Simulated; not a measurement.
The system is Ta2Se.

```xyz
6
Lattice="3.3750 0.0000 0.0000 0.0000 3.3750 0.0000 0.0000 0.0000 9.8320" Properties=species:S:1:pos:R:3 pbc="T T T"
Ta    0.0000    1.6875    9.0690
Ta    1.6875    0.0000    0.7630
Ta    0.0000    1.6875    2.4059
Ta    1.6875    0.0000    7.4261
Se    0.0000    1.6875    6.2286
Se    1.6875    0.0000    3.6034
```

Base run:

* Program: an electronic-structure code
* Functional: r2SCAN
* Potentials or basis: built-in PAW
* Cutoff: 500 eV
* Density cutoff: 2000 eV
* k mesh: 8 × 8 × 3
* Occupations: fermi-dirac, width 0.05 eV
* Spin: no spin polarisation

Its results: band gap on the k mesh none (metal or under the smearing width); pressure 0.7 GPa; largest force 0.154 eV/Å.

The run is repeated on the same cell with these changes: functional from r2SCAN to LDA; cutoff from 500 eV to 420 eV; density cutoff from 2000 eV to 1680 eV. What comes out?

Band gap on the k mesh none (metal or under the smearing width); pressure -6.7 GPa; largest force 0.312 eV/Å.

Caveats: the PAW data sets come from PBE, with cores solved anew for the run's functional, which leaves a small shift of forces and pressure.

Not every run made on this cell is shown here.

Wall times with 6 atoms in the input: LDA band structure, 37 s; r2SCAN band structure, 48 s. They ran on 2 threads of Intel Xeon at 2.5 GHz (Skylake/Cascade Lake). Each time covers all that its run computed. The hosts were shared with other jobs. The program was a development build.
